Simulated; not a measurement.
K2Te (Fm-3m) from a database of computed structures (r2SCAN geometry), in the program:

```
K Te
1.0
     0.00000    4.09085    4.09085
     4.09085    0.00000    4.09085
     4.09085    4.09085    0.00000
K Te
2 1
Direct
  0.75000 0.75000 0.75000
  0.25000 0.25000 0.25000
  0.00000 0.00000 0.00000
```

G0W0@r2SCAN with 1863 empty bands, a screening cutoff of 300 eV and a 4×4×4 mesh (PAW, contour deformation) gives 3.889 eV over the mesh points, from an r2SCAN gap of 2.591 eV; it sums over 1880 bands with 1639 plane waves in the screening and a wave cutoff of 500 eV. G0W0 values are finite-basis, finite-mesh values. Calculated for a static, non-magnetic cell.

Task: Estimate the gap with mesh 6×6×6, empty bands 222, screening cutoff 80 eV.

Result: 3.731 eV (-0.158 eV), from a Kohn-Sham gap of 2.591 eV.

Task: Estimate the gap with starting point HSE06, empty bands 1014, screening cutoff 220 eV.

Result: 4.076 eV (+0.187 eV), from a Kohn-Sham gap of 2.936 eV.

Task: Estimate the gap with potentials of the kind norm-conserving, empty bands 1014, screening cutoff 220 eV.

Result: 3.893 eV (+0.004 eV), from a Kohn-Sham gap of 2.594 eV.

No spin-orbit coupling is included; it can move band edges with weight on the heavy atoms by tenths of an eV.

Run times: 4 timed runs behind this (inputs of 3 atoms) needed 17 to 77 s of wall time each, on one NVIDIA H100 GPU, with 2 threads of AMD EPYC 7R13 (Zen 3). The hosts were shared with other jobs. The program was a development build.
